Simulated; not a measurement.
This script for a surface slab of LuBi, space group Fm-3m with the program's Python interface holds a mistake.

Script `slab_lubi.py`:
```python
"""Slab calculation for LuBi."""

from dataclasses import dataclass

import dft as az
from ase import Atoms
from ase.build import surface
import numpy as np


@dataclass(frozen=True)
class RunConfig:
    xc: str = "LDA"
    occupations: str = "fermi_dirac"
    width_ev: float = 0.1


opts = RunConfig()


def main() -> None:
    atoms = Atoms(
        ["Lu", "Bi"],
        scaled_positions=[
            [0.5, 0.5, 0.5],
            [0.0, 0.0, 0.0],
        ],
        cell=[
            [0.0, 3.101967, 3.101967],
            [3.101967, 0.0, 3.101967],
            [3.101967, 3.101967, 0.0],
        ],
        pbc=True,
    )
    # Miller indices count the vectors of the cell as typed
    slab = surface(atoms, (1, 0, 0), 2, vacuum=6.0)
    slab.pbc = True

    print(slab.get_chemical_formula(), "area {:.3f} A^2, cell height {:.2f} A".format(np.linalg.norm(np.cross(slab.cell[0], slab.cell[1])), slab.cell[2, 2]))


    def prepared(structure):
        return (
            az.Crystal.from_ase(structure).calculation()
            .functional(opts.xc)
            .basis(41 * az.Ry)
            .occupations(opts.occupations, width=opts.width_ev)
        )


    calculation = (
        prepared(slab)
        .kpoints(5, 5, 1)
        .electric_field(axis=3, dipole_correction=True)
        .potential()
        .forces()
    )
    done = calculation.run(cores=2, threads=1)
    data = done.report

    print(f"slab free energy {data['free_energy_ev']:.4f} eV, Fermi level {data['fermi_energy_ev']:.3f} eV")
    for key, value in data["work_function"].items():
        if isinstance(value, float):
            print(f"{key:34s} {value:12.5f}")

    print("z (A) and force along z (eV/A)")
    for site, force in sorted(zip(done.lattice.sites, data["forces_ev_ang"]), key=lambda pair: pair[0].position_ang[2]):
        print(f"{site.symbol:3s} {site.position_ang[2]:8.3f} {force[2]:9.4f}")


if __name__ == "__main__":
    main()
```

`python slab_lubi.py` gives:
```text
Bi2Lu2 area 16.666 A^2, cell height 17.37 A
Traceback (most recent call last):
  File "slab_lubi.py", line 72, in <module>
    main()
    ~~~~^^
  File "slab_lubi.py", line 58, in main
    done = calculation.run(cores=2, threads=1)
TypeError: Calculation.run() got an unexpected keyword argument 'cores'
```

Find the fault and give the corrected script.

The fault: run() has no such keyword. Mended:

Script `slab_lubi.py`:
```python
"""Slab calculation for LuBi."""

from dataclasses import dataclass

import dft as az
from ase import Atoms
from ase.build import surface
import numpy as np


@dataclass(frozen=True)
class RunConfig:
    xc: str = "LDA"
    occupations: str = "fermi_dirac"
    width_ev: float = 0.1


opts = RunConfig()


def main() -> None:
    atoms = Atoms(
        ["Lu", "Bi"],
        scaled_positions=[
            [0.5, 0.5, 0.5],
            [0.0, 0.0, 0.0],
        ],
        cell=[
            [0.0, 3.101967, 3.101967],
            [3.101967, 0.0, 3.101967],
            [3.101967, 3.101967, 0.0],
        ],
        pbc=True,
    )
    # Miller indices count the vectors of the cell as typed
    slab = surface(atoms, (1, 0, 0), 2, vacuum=6.0)
    slab.pbc = True

    print(slab.get_chemical_formula(), "area {:.3f} A^2, cell height {:.2f} A".format(np.linalg.norm(np.cross(slab.cell[0], slab.cell[1])), slab.cell[2, 2]))


    def prepared(structure):
        return (
            az.Crystal.from_ase(structure).calculation()
            .functional(opts.xc)
            .basis(41 * az.Ry)
            .occupations(opts.occupations, width=opts.width_ev)
        )


    calculation = (
        prepared(slab)
        .kpoints(5, 5, 1)
        .electric_field(axis=3, dipole_correction=True)
        .potential()
        .forces()
    )
    done = calculation.run(threads=1)
    data = done.report

    print(f"slab free energy {data['free_energy_ev']:.4f} eV, Fermi level {data['fermi_energy_ev']:.3f} eV")
    for key, value in data["work_function"].items():
        if isinstance(value, float):
            print(f"{key:34s} {value:12.5f}")

    print("z (A) and force along z (eV/A)")
    for site, force in sorted(zip(done.lattice.sites, data["forces_ev_ang"]), key=lambda pair: pair[0].position_ang[2]):
        print(f"{site.symbol:3s} {site.position_ang[2]:8.3f} {force[2]:9.4f}")


if __name__ == "__main__":
    main()
```

The mended script runs so:

```console
$ python slab_lubi.py
Bi2Lu2 area 16.666 A^2, cell height 17.37 A
RunWarning: efield: at this solve's end the planar-averaged density reaches 2.14e-4 e/Å³ inside the ramp window [0.8924, 0.1076] (bound 1e-5 e/Å³); the window's nearer edge stands 4.13 Å from this [...]
RunWarning: The output density's exchange-correlation potential varies sharply where the density is thin. Do not read a vacuum level from v_tot or v_xc, or from such a field of the output density. On [...]
slab free energy -53157.1036 eV, Fermi level 2.656 eV
ramp_position                           0.95000
ramp_width                              0.10000
amplitude_v_ang                         0.00000
dipole_field_v_ang                      0.09026
dipole_moment_e_ang                     0.14442
phi_plus_ev                             3.58470
phi_minus_ev                            5.15600
vacuum_level_plus_ev                    6.24111
vacuum_level_minus_ev                   7.81241
flatness_plus_ev_ang                    0.02364
flatness_minus_ev_ang                   0.00206
ramp_density_extremum_e_ang3            0.00021
ramp_density_minimum_e_ang3             0.00000
ramp_density_bound_e_ang3               0.00001
ramp_density_effective_e_ang3           0.00021
plane_spacing_ang                       0.12869
z (A) and force along z (eV/A)
Bi     6.000    0.3302
Lu     7.791   -0.2715
Bi     9.582    0.6376
Lu    11.373   -0.6967
```
(Warnings from the package without file and line, shortened.)

Caveats:
- Total energies depend on the potentials; only differences at equal settings carry meaning. A total without «per atom» is that of the cell as typed.
- The density doesn't vanish in the vacuum (a short gap or a low cutoff), which blurs the vacuum level.
- The mesh is modest for a metal, so energies can be off by several to tens of meV an atom and pressures by half a GPa or more; differences at equal mesh fare better.
- Only differences from the Fermi energy are physical; the zero of the scale is a convention.
- Spin-orbit coupling, which matters for elements this heavy, is left out.
- The structure comes from a database of computed cells and needn't be a stable or known phase.
- The slab is thin and cut from the structure as given; a cut can leave two unlike or polar faces, and the surface energy is then their mean. Miller indices refer to the vectors of the cell as typed, and the lattice isn't relaxed for this functional, so relaxation and surface energy can hold strain.
- Finished in 16 s on 1 thread of Arm Neoverse V1, on a shared host, peak memory 0.63 GiB.
